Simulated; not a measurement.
## FeCu2GeS4, several self-consistent solutions

```yaml
crystal:
  lattice:
    - [-5.32500, 5.32500, 10.51000]
    - [2.66250, -2.66250, 5.25500]
    - [2.66250, 2.66250, -5.25500]
  atoms:
    - { symbol: Fe, position: [0.00000, 0.00000, 0.00000] }
    - { symbol: Cu, position: [0.37500, 0.25000, 0.50000] }
    - { symbol: Cu, position: [0.12500, 0.75000, 0.50000] }
    - { symbol: Ge, position: [0.25000, 0.50000, 0.00000] }
    - { symbol: S, position: [0.06725, 0.13450, 0.51800] }
    - { symbol: S, position: [0.43275, 0.38350, 0.00000] }
    - { symbol: S, position: [0.30825, 0.61650, 0.48200] }
    - { symbol: S, position: [0.19175, 0.86550, 0.00000] }
    - { symbol: Fe, position: [0.50000, 0.00000, 0.00000] }
    - { symbol: Cu, position: [0.87500, 0.25000, 0.50000] }
    - { symbol: Cu, position: [0.62500, 0.75000, 0.50000] }
    - { symbol: Ge, position: [0.75000, 0.50000, 0.00000] }
    - { symbol: S, position: [0.56725, 0.13450, 0.51800] }
    - { symbol: S, position: [0.93275, 0.38350, 0.00000] }
    - { symbol: S, position: [0.80825, 0.61650, 0.48200] }
    - { symbol: S, position: [0.69175, 0.86550, 0.00000] }
```

Method: PBE with U_eff = 4.0 eV on Fe d (all-electron-ortho-atomic projectors), PAW datasets, plane waves to 420 eV, 3×6×6 Γ-centred mesh, fermi-dirac occupations of width 0.050 eV. The atoms are fixed and numbered as listed; spin is collinear, without spin-orbit coupling.

Different starts of the self-consistent cycle ended in different solutions. Their moments in μB:

```tsv
state	Fe1	Fe9	other atoms together	size of the net moment a cell
A	0.00	0.00	0.00	0.00
B	3.34	3.34	0.49	8.00
C	3.33	-3.33	0.00	0.00
```

Site moments are taken in small spheres that don't touch (radius about 0.4 of the atom's shortest bond), so those of the magnetic atoms read low, and they needn't add up to the net moment. State A was run without spin polarisation.

Problem. Which state has the lowest energy at zero smearing, and how far up are the others?

Solution. State C (antiparallel, compensated) is lowest; B (parallel moments) lies 0.9 meV above it, A (without moments) lies 375 meV above it, all counted an atom of the cell.

Problem. Compare the parallel order B with the antiparallel order C.

Solution. Between B and C the moments keep their size (3.34 against 3.33 μB in the mean), so the difference mostly measures the exchange between the flipped sites: the antiparallel order gains 7 meV for each Fe atom. The nearest flipped pair stands 5.33 Å apart. No flipped pair shares an anion, so the coupling runs over more than one atom.

Problem. How much does the cell gain by forming moments?

Solution. 375 meV an atom of the cell, or 3000 meV for each Fe atom, against state A, which has none. A run without spin would miss this and give wrong energies and forces. That state isn't the paramagnet, which keeps its moments, so this is no ordering energy, and a U raises it further by its penalty on part-filled orbitals.

The cell is that of a Crystallography Open Database entry, unchanged but doubled along one cell vector so that moments can oppose.

Caveats: only orders that fit this cell and collinear spins were tried, so the true order may need a larger cell or canted moments; atoms and cell are not relaxed, and each state would relax in its own way; the U is a value in common use, not computed for this crystal; the k mesh is coarse, so differences of a few meV are uncertain where a state is a metal; one start a pattern, so a lower state of the same pattern may exist.
